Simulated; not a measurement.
# BaMn2Sb2 (I4/mmm): equation of state

The task here is to estimate one member of a computed series from the others.

Computed with an electronic-structure code (DFT PBE, scalar-relativistic, plane waves, PAW, unless a step's input says otherwise).

These runs use a low cutoff (300 eV) and a coarse mesh on purpose, to show what cheap settings give: their numbers aren't properties of the material.

## The system as given

The structure is tetragonal, space group I4/mmm (No. 139). The conventional cell has a = 4.397 Å, b = 4.397 Å, c = 14.080 Å, α = 90.00°, β = 90.00°, γ = 90.00°. Around Ba (site symmetry 4/mmm) lie 8 Sb at 3.66 Å and 8 Mn at 4.15 Å. Mn (site symmetry -4m2) has 4 Sb at 2.71 Å and 4 Mn at 3.11 Å as nearest neighbours. Sb (site symmetry 4mm) has 4 Mn at 2.71 Å as nearest neighbours.

Structure file:

```
CELL_PARAMETERS angstrom
-2.19825 2.19825 7.04014
2.19825 -2.19825 7.04014
2.19825 2.19825 -7.04014
ATOMIC_POSITIONS crystal
Ba 0.00000 0.00000 0.00000
Mn 0.75000 0.25000 0.50000
Mn 0.25000 0.75000 0.50000
Sb 0.63690 0.63690 0.00000
Sb 0.36310 0.36310 0.00000
```

This cell comes from an earlier session at PBE: 27.216 Å³/atom at -0.01 GPa, on a 6×6×6 mesh. The large moments point both ways and cancel.

Volume factors to run: 0.980, 1.020, 0.960, 1.040.

Set-up of the first run:

Contents of input.yaml:

```yaml
crystal:
  lattice:
    - [-2.1835006678, 2.1835006678, 6.9928868133]
    - [2.1835006678, -2.1835006678, 6.9928868133]
    - [2.1835006678, 2.1835006678, -6.9928868133]
  atoms:
    - { symbol: Ba, position: [0.0, 0.0, 0.0] }
    - { symbol: Mn, position: [0.75, 0.25, 0.5], spin: 4.09 }
    - { symbol: Mn, position: [0.25, 0.75, 0.5], spin: -4.09 }
    - { symbol: Sb, position: [0.6368962257, 0.6368962257, 0.0] }
    - { symbol: Sb, position: [0.3631037743, 0.3631037743, 0.0] }
basis:
  ecutwfc: 300
  ecutrho_ratio: 4
kpoints:
  mp_grid: { grid: [6, 6, 6] }
hamiltonian:
  xc: pbe
scf:
  occupations: { method: gaussian, width: 0.05 }
output:
  forces: true
  stress: true
  eigenvalues: true
  populations: true
magnetization:
  spin_polarized: true
relax:
  f_tol: 0.01
  max_steps: 40
  cell: { stress_tol: 0.1, fix: [volume] }
```

Launch:

```bash
dft run input.yaml --threads 1 --pin off --max-ram 2560MiB --backend cpu --events-out ev --progress --plain --runs-dir out
```

Among the steps run: Volume × 0.980; At 1.020 of the relaxed volume; Volume × 0.960; At 1.040 of the relaxed volume.

One table of the session follows, with a row left open; its other results are not shown here.

It belongs to the step «Energy and pressure against volume». 

| volume (Å³/atom) | energy (meV/atom) | pressure (GPa) | gap (eV) | moment of atom 2 (μB) |
| --- | --- | --- | --- | --- |
| 26.128 | 6.00 | 1.78 | 0.09 | 3.64 |
| 26.672 | 1.38 | 0.85 | 0.14 | 3.68 |
| 27.216 | 0.00 | -0.01 | 0.17 | 3.72 |
| 27.760 | ? | ? | ? | ? |
| 28.305 | 5.23 | -1.42 | 0.25 | 3.79 |

Estimate the missing values for volume (Å³/atom) = 27.760.

Worked estimate for «energy (meV/atom)». A straight line through the neighbours (27.216, 0.00) and (28.305, 5.23) gives 0.00 + (5.23 − 0.00) × (27.760 − 27.216) / (28.305 − 27.216) = 2.61; a parabola fitted to 3 rows on both sides gives 1.28.

The run gave: energy (meV/atom): 1.43; pressure (GPa): -0.76; gap (eV): 0.21; moment of atom 2 (μB): 3.75. In «energy (meV/atom)» the line misses by +1.18 and the parabola by -0.15.

Caveats from the session: Warnings in the runs' records: cutoff below recommended, stability check not made.

Timing: 5 of the runs behind this (inputs of 5 atoms) took 67 s to 2.4 min of wall time each (median 88 s), on one thread of Intel Xeon Platinum 8488C (Sapphire Rapids). The hosts were shared, so the times are rough. The program was a development build.
